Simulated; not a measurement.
CF4 on the (110) surface of ZnS, space group F-43m (No. 216) (top face towards +c; held atoms: 1, 2, 3, 4, 5, 6, 7, 8), one molecule per 40.9 Å². Starting structure (flat, lowest atom F over a bridge Zn-Zn site; the molecule's atoms stand last):

```
CELL_PARAMETERS angstrom
7.60169 0.00000 0.00000
0.00000 5.37521 0.00000
0.00000 0.00000 25.82007
ATOMIC_POSITIONS crystal
Zn 0.25000 0.50000 0.30984
Zn 0.75000 0.50000 0.30984
S 0.50000 0.25000 0.30984
S 0.00000 0.25000 0.30984
Zn 0.50000 0.00000 0.38344
Zn 0.00000 0.00000 0.38344
S 0.75000 0.75000 0.38344
S 0.25000 0.75000 0.38344
Zn 0.75000 0.50253 0.46028
Zn 0.25000 0.50253 0.46028
S 0.00000 0.25215 0.45753
S 0.50000 0.25215 0.45753
Zn 0.00000 0.93400 0.51545
Zn 0.50000 0.93400 0.51545
S 0.25000 0.73087 0.53666
S 0.75000 0.73087 0.53666
F 0.84812 0.89496 0.70857
C 0.70904 0.97163 0.67805
F 0.56066 0.83611 0.69064
F 0.67740 0.22147 0.68648
F 0.75000 0.93400 0.62651
```

Computed with DFT PBE+D3(BJ), scalar-relativistic, plane waves, PAW. Plane waves to 420 eV, a k mesh through Γ of 2×3×1 on the computed 21-atom cell and Gaussian smearing (0.05 eV); no spin polarisation. The cell repeats along c with a dipole correction in the vacuum.

E_ads is per molecule, from the clean relaxed slab and the free relaxed molecule; negative means bound; no zero-point or thermal terms, forces under 0.04 eV/Å, and the free molecule is spin-polarised where open-shell. Heights count from the highest slab atom.

Q: How strongly does it adsorb?

A: -0.18 eV.

Q: Does the molecule survive, and how close does it come to the surface?

A: It stays whole. Its lowest atom lies 2.13 Å over the highest slab atom; shortest contacts F–Zn 3.10 Å.

Q: How does the dipole along +c change?

A: The dipole changes by +0.040 e·Å a cell.

Each end is the local minimum that its start leads to.

Wall time of the runs, where recorded: PBE+D3(BJ) cell relaxation (2 atoms), 3.5 s; PBE+D3(BJ) single point (3 runs, 5 to 21 atoms), 1.8 to 10 s each; PBE+D3(BJ) relaxation (5 runs, 5 to 21 atoms), 12 s to 4.1 min each. They ran on 4 threads of various Arm Neoverse and Intel Xeon processors. Launch command of the longest: `dft run input.yaml --threads 4 --pin off --max-ram 10240MiB --backend cpu --events-out ev --progress --plain --runs-dir out`. Each time covers all that its run computed. The hosts were shared with other jobs. The program was a development build.
